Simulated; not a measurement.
## InF3 (R-3c)

All numbers below come from an electronic-structure code, DFT LDA, scalar-relativistic, plane waves, PAW.

Cutoff 420 eV; k points 6×6×6 on the computed 8-atom cell (Γ-centred); Gaussian smearing, width 0.02 eV; no spin polarisation.

The structure is relaxed at this level of theory with its symmetry kept. Whether it is the stable form of this composition wasn't checked.

Symmetry: R-3c, No. 167, trigonal system. Conventional cell: a = 5.089 Å, b = 5.089 Å, c = 14.543 Å, α = 90.00°, β = 90.00°, γ = 120.00°. In (site symmetry -3) is surrounded by 6 F at 2.06 Å. F (site symmetry 2) has 2 In at 2.06 Å as nearest neighbours.

| Quantity | Value |
| --- | --- |
| Volume per atom | 91.7 bohr³ |
| Formation energy from the elements' standard states (uncorrected) | -2.679 eV/atom |
| Kohn–Sham band gap | 4.27 eV, indirect from F to Γ |
| Löwdin character of the top 1 eV of the valence band | F 2p 97 % |
| Löwdin character of the lowest 1 eV of the conduction band | In 5s 61 %, F 2s 15 %, F 2p 14 %, In 5p 9 % |
| Electron masses at the edge by Cartesian direction of the standard setting (m_e; degenerate bands sorted by energy; no spin-orbit coupling) | x: 0.49; y: 0.49; z: 0.45 |
| Hole masses at the edge by Cartesian direction of the standard setting (m_e; degenerate bands sorted by energy; no spin-orbit coupling) | x: 2.0; y: 4.6; z: 2.8 |
| Electronic dielectric constant xx, yy, zz of the standard setting (independent particles) | 2.6, 2.6, 2.6 |
| Bader charges (e) | In (2 in the cell) 2.11, F (6 in the cell) -0.70 |

Timing: 14 of the runs behind this took 1.4 s to 5.9 min of wall time each (median 42 s), on 2 to 4 threads of AMD EPYC (Zen 3), where recorded. Of these: LDA cell relaxation, 21 s on 2 threads; LDA fixed-volume relaxation (7 runs), 30 to 67 s each on 2 threads; LDA single point, 2 min on 2 threads. The times give a sense of scale, and aren't a controlled comparison. Some hosts were shared with other jobs. The program was a development build.
